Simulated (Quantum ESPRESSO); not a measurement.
Write an ASE script for Quantum ESPRESSO 7.5 that does the following.

- Task: equation of state
- Functional: BP86
- Dispersion: D4
- Potentials or basis: PseudoDojo 0.4.1 SR PBE standard
- Cutoff: 1116 eV
- Density cutoff: 4463 eV
- k mesh: 10 × 10 × 10
- Occupations: fermi-dirac, width 0.05 eV
- Spin: no spin polarisation
- Dispersion computed by: dftd4 4.3.1 through ASE
- Mixing beta: 0.5
- Most SCF iterations: 120
- SCF threshold: 4e-10 Ry

The structure of SiC (Moissanite 3C) lies in SiC.cif:

```cif
data_SiC
_cell_length_a 4.35800000
_cell_length_b 4.35800000
_cell_length_c 4.35800000
_cell_angle_alpha 90.00000000
_cell_angle_beta 90.00000000
_cell_angle_gamma 90.00000000
_space_group_name_H-M_alt 'F-43m'
_space_group_name_Hall 'F -4 2 3'
_space_group_IT_number 216
loop_
_space_group_symop_operation_xyz
'x,y,z'
'y,-x,-z'
'-x,-y,z'
'-y,x,-z'
'x,-y,-z'
'y,x,z'
'-x,y,-z'
'-y,-x,z'
'z,x,y'
'-z,y,-x'
'z,-x,-y'
'-z,-y,x'
'-z,x,-y'
'z,y,x'
'-z,-x,y'
'z,-y,-x'
'y,z,x'
'-x,-z,y'
'-y,z,-x'
'x,-z,-y'
'-y,-z,x'
'x,z,y'
'y,-z,-x'
'-x,z,-y'
'x,y+1/2,z+1/2'
'y,-x+1/2,-z+1/2'
'-x,-y+1/2,z+1/2'
'-y,x+1/2,-z+1/2'
'x,-y+1/2,-z+1/2'
'y,x+1/2,z+1/2'
'-x,y+1/2,-z+1/2'
'-y,-x+1/2,z+1/2'
'z,x+1/2,y+1/2'
'-z,y+1/2,-x+1/2'
'z,-x+1/2,-y+1/2'
'-z,-y+1/2,x+1/2'
'-z,x+1/2,-y+1/2'
'z,y+1/2,x+1/2'
'-z,-x+1/2,y+1/2'
'z,-y+1/2,-x+1/2'
'y,z+1/2,x+1/2'
'-x,-z+1/2,y+1/2'
'-y,z+1/2,-x+1/2'
'x,-z+1/2,-y+1/2'
'-y,-z+1/2,x+1/2'
'x,z+1/2,y+1/2'
'y,-z+1/2,-x+1/2'
'-x,z+1/2,-y+1/2'
'x+1/2,y,z+1/2'
'y+1/2,-x,-z+1/2'
'-x+1/2,-y,z+1/2'
'-y+1/2,x,-z+1/2'
'x+1/2,-y,-z+1/2'
'y+1/2,x,z+1/2'
'-x+1/2,y,-z+1/2'
'-y+1/2,-x,z+1/2'
'z+1/2,x,y+1/2'
'-z+1/2,y,-x+1/2'
'z+1/2,-x,-y+1/2'
'-z+1/2,-y,x+1/2'
'-z+1/2,x,-y+1/2'
'z+1/2,y,x+1/2'
'-z+1/2,-x,y+1/2'
'z+1/2,-y,-x+1/2'
'y+1/2,z,x+1/2'
'-x+1/2,-z,y+1/2'
'-y+1/2,z,-x+1/2'
'x+1/2,-z,-y+1/2'
'-y+1/2,-z,x+1/2'
'x+1/2,z,y+1/2'
'y+1/2,-z,-x+1/2'
'-x+1/2,z,-y+1/2'
'x+1/2,y+1/2,z'
'y+1/2,-x+1/2,-z'
'-x+1/2,-y+1/2,z'
'-y+1/2,x+1/2,-z'
'x+1/2,-y+1/2,-z'
'y+1/2,x+1/2,z'
'-x+1/2,y+1/2,-z'
'-y+1/2,-x+1/2,z'
'z+1/2,x+1/2,y'
'-z+1/2,y+1/2,-x'
'z+1/2,-x+1/2,-y'
'-z+1/2,-y+1/2,x'
'-z+1/2,x+1/2,-y'
'z+1/2,y+1/2,x'
'-z+1/2,-x+1/2,y'
'z+1/2,-y+1/2,-x'
'y+1/2,z+1/2,x'
'-x+1/2,-z+1/2,y'
'-y+1/2,z+1/2,-x'
'x+1/2,-z+1/2,-y'
'-y+1/2,-z+1/2,x'
'x+1/2,z+1/2,y'
'y+1/2,-z+1/2,-x'
'-x+1/2,z+1/2,-y'
loop_
_atom_site_label
_atom_site_type_symbol
_atom_site_symmetry_multiplicity
_atom_site_Wyckoff_symbol
_atom_site_fract_x
_atom_site_fract_y
_atom_site_fract_z
_atom_site_occupancy
Si1 Si 4 a 0.0000000000 0.0000000000 0.0000000000 1
C1 C 4 c 0.2500000000 0.2500000000 0.2500000000 1
```

These files were run (other wordings do the same):

run.py

```python
import numpy as np
from ase.calculators.espresso import Espresso, EspressoProfile
import spglib
from ase import Atoms
from ase.io import read

atoms = read('SiC.cif')
cell, pos, num = spglib.standardize_cell((atoms.cell[:], atoms.get_scaled_positions(), atoms.numbers), to_primitive=True, symprec=1e-4)
atoms = Atoms(numbers=num, cell=cell, scaled_positions=pos, pbc=True)

input_data = {
    'control': {'calculation': 'scf', 'prefix': 'pwscf', 'outdir': './tmp', 'tprnfor': True, 'tstress': True, 'disk_io': 'nowf'},
    'system': {'ecutwfc': 82.0, 'nbnd': 9, 'input_dft': 'bp', 'occupations': 'smearing', 'smearing': 'fd', 'degauss': 0.00367493},
    'electrons': {'conv_thr': 4e-10, 'electron_maxstep': 120, 'mixing_beta': 0.5},
}
pseudopotentials = {'C': 'C.upf', 'Si': 'Si.upf'}
profile = EspressoProfile(command='pw.x', pseudo_dir='pseudo')
dft = Espresso(profile=profile, input_data=input_data, pseudopotentials=pseudopotentials, kpts=(10, 10, 10), koffset=(0, 0, 0))
from ase.calculators.mixing import SumCalculator
from dftd4.ase import DFTD4
d4 = DFTD4(method='bp86')
atoms.calc = SumCalculator([dft, d4])

from ase.eos import EquationOfState
from ase.units import GPa
cell, v, e = atoms.cell.copy(), [], []
for x in [0.94, 0.96, 0.98, 1.0, 1.02, 1.04, 1.06]:
    atoms.set_cell(cell * x ** (1 / 3), scale_atoms=True)
    v.append(atoms.get_volume() / len(atoms))
    e.append(atoms.get_potential_energy() / len(atoms))
    print(f'V {v[-1]:.6f} A^3/atom  E {e[-1]:.8f} eV/atom')
v0, e0, b0 = EquationOfState(v, e, eos='birchmurnaghan').fit()
print(f'V0 {v0:.5f} A^3/atom  E0 {e0:.6f} eV/atom  B0 {b0 / GPa:.2f} GPa')
```

Potentials or basis: PseudoDojo 0.4.1 SR PBE standard.

Command:

```sh
$ OMP_NUM_THREADS=1 python run.py
```

Results of the run:

The equilibrium volume is 10.24 Å³/atom, the bulk modulus is 219 GPa and the pressure derivative of the bulk modulus is 4.1.

Caveat: the potentials were made for another functional, which shifts forces and pressure.

It took 77 s on 1 thread of Arm Neoverse V2 (shared host), peak memory 0.09 GiB.
